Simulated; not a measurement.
Theory: DFT PBE, scalar-relativistic, plane waves, PAW. Settings: cutoff 420 eV, Γ-centred meshes spaced at most about 0.3 Å⁻¹, and about 0.25 Å⁻¹ or finer for metals (2π included), Gaussian smearing. No spin polarisation.

These are static total energies at zero pressure.

Two forms of Zr₂S were relaxed alike.

A. Space group P-3m1 (No. 164), trigonal, a = 3.548 Å, c = 5.599 Å. Around Zr lie 3 S at 2.57 Å, 3 Zr at 3.23 Å and 9 Zr at 3.55–3.71 Å; S has 6 Zr at 2.57 Å.

B. Space group Immm (No. 71), orthorhombic, a = 4.055 Å, b = 4.739 Å, c = 6.256 Å. Zr is surrounded by 2 S at 2.56 Å, 2 S at 2.84 Å and 6 Zr at 3.11–3.14 Å; S has 4 Zr at 2.56 Å and 4 Zr at 2.84 Å.

**Question.** Which form is favoured at zero pressure, and by what margin per atom?

**Answer.** A is lower, by 0.42 eV/atom. A has the anti-cadmium iodide type, space group P-3m1 (No. 164), 20.3 Å³/atom and no gap on its mesh; B has space group Immm (No. 71), 20.0 Å³/atom and no gap. Counting S atoms around Zr (those within 1.25 times the shortest such distance or 1.15 times the sum of covalent radii, 1.27 where that leaves under three; a plus sign parts nearer from farther groups), A has Zr 3 and B has Zr 2+2. Both come from invented guesses. The lowest form computed isn't among them: it has space group Pnnm (No. 58), 18.7 Å³/atom, is reached from a Materials Project cell and lies 31 meV/atom below the best shown. Checks on A: phonons real on a 2×2×1 q mesh, imaginary between its points (to 12i cm⁻¹, which can come from the interpolation).

Cells relaxed within their symmetry can be saddle points. Some types were kept out of the candidates beforehand, so the set may lack a known form.
